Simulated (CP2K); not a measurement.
The system is Os.

```
Os
1.0
     2.75065    0.00000    0.00000
     1.37532    2.38213    0.00000
     1.37532    0.79404    2.24589
Os
1
Direct
  0.00000 0.00000 0.00000
```

This isn't the form of Os at room conditions, which is hcp.

| Item | Value |
| --- | --- |
| Program | CP2K 2026.2 |
| Task | relaxation of cell and atoms |
| Functional | PBE |
| Potentials or basis | POTENTIAL_UZH Os GTH-PBE-q16; TZVP-MOLOPT-PBE-GTH basis |
| Density cutoff | 9184 eV |
| k mesh | 9 × 9 × 9 |
| Occupations | fermi-dirac, width 0.05 eV |
| Spin | no spin polarisation |

At the start: pressure -11.5 GPa; volume 14.72 Å³/atom.

**Question.** How do energy, volume and symmetry change on relaxing?

**Answer.** Over 6 steps the energy falls by 15.7 meV/atom and the volume is 14.26 Å³/atom (-3.1 %); space group Fm-3m (No. 225, to 0.05 Å).

Step by step:
```csv
step,energy change (eV),largest force (eV/Å),volume (Å³)
1,0.0000,0.0000,14.72
2,-0.0053,0.0000,14.64
3,-0.0156,0.0000,14.24
4,-0.0158,0.0000,14.26
5,-0.0157,0.0000,14.26
6,-0.0157,0.0000,14.26
```

Final structure:
```yaml
crystal:
  lattice:
    - [2.72832, 0.00000, 0.00000]
    - [1.37531, 2.35635, 0.00000]
    - [1.37531, 0.79403, 2.21855]
  atoms:
    - { symbol: Os, position: [0.00000, 0.00000, 0.00000] }
```

Caveat: the basis of atomic orbitals isn't converged, which shifts pressures, moduli and gaps; the run breaks the cell's symmetry a little.

Cost: the PBE cell relaxation behind this took 4.9 min of wall time on one thread of Arm Neoverse V1. The command was `OMP_NUM_THREADS=1 cp2k.psmp -i os_vcrelax.inp -o os_vcrelax.out`. The host was shared with other jobs.
